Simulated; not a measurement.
# TiCdO₃ — ⁴⁹Ti NMR of the central transition

Cell: a computed structure from the Materials Project (it need not be an observed phase).

Space group Pnma (No. 62); a = 5.4866, b = 7.7181, c = 5.3697 Å.

| site | Wyckoff | site symmetry | x | y | z |
| --- | --- | --- | --- | --- | --- |
| Ti | 4b | -1 | 0.5000 | 0.5000 | 0.0000 |
| Cd | 4c | .m. | 0.9610 | 0.7500 | 0.0086 |
| O9 | 8d | 1 | 0.2962 | 0.4533 | 0.7011 |
| O17 | 4c | .m. | 0.4720 | 0.2500 | 0.0894 |

One atom of each set is listed.

All values are calculated (DFT, r2SCAN, plane waves and PAW, scalar-relativistic, 500 eV cutoff, Γ-centred 5×3×5 k-points, Fermi–Dirac smearing 0.02 eV), not measured.

⁴⁹Ti has I = 7/2 and Q = 247.0 mb (Pyykkö 2018); at 16.4 T its Larmor frequency is ν₀ = 39.4 MHz. Only the quadrupole interaction is simulated: positions count from each site's isotropic chemical shift, and J coupling is left out, as are shift anisotropy and dipolar coupling, which fast spinning averages.

**Question.** Give C_Q, η, the quadrupolar product P_Q = |C_Q|(1 + η²/3)^½, the second-order isotropic shift and the breadth of the pattern (fast magic-angle spinning) for each Ti site.

**Answer.** 

```csv
site,first shell,C_Q (MHz),η,P_Q (MHz),δ_QIS (ppm),breadth (kHz)
Ti,6 O at 1.98–1.99 Å,4.06,0.46,4.20,-29.0,2.65
```

δ_QIS = −(ν_Q²/30ν₀²)[I(I+1) − 3/4](1 + η²/3) × 10⁶ ppm with ν_Q = 3|C_Q|/[2I(2I−1)]; it falls as 1/B₀² in ppm, and the breadth as 1/B₀ in kHz.

At this cell the r2SCAN pressure is -7 GPa, so with r2SCAN the cell would shrink if it were relaxed. The entry's cell may itself be off.

Hardware: 1 thread of Arm Neoverse V1 (aarch64; 8 cores open to the job, memory cap 2.5 GiB, no GPU), a shared host with a load of 0.4 a core. Wall time 1.7 min, CPU time 1.7 min, peak memory 1.2 GiB.
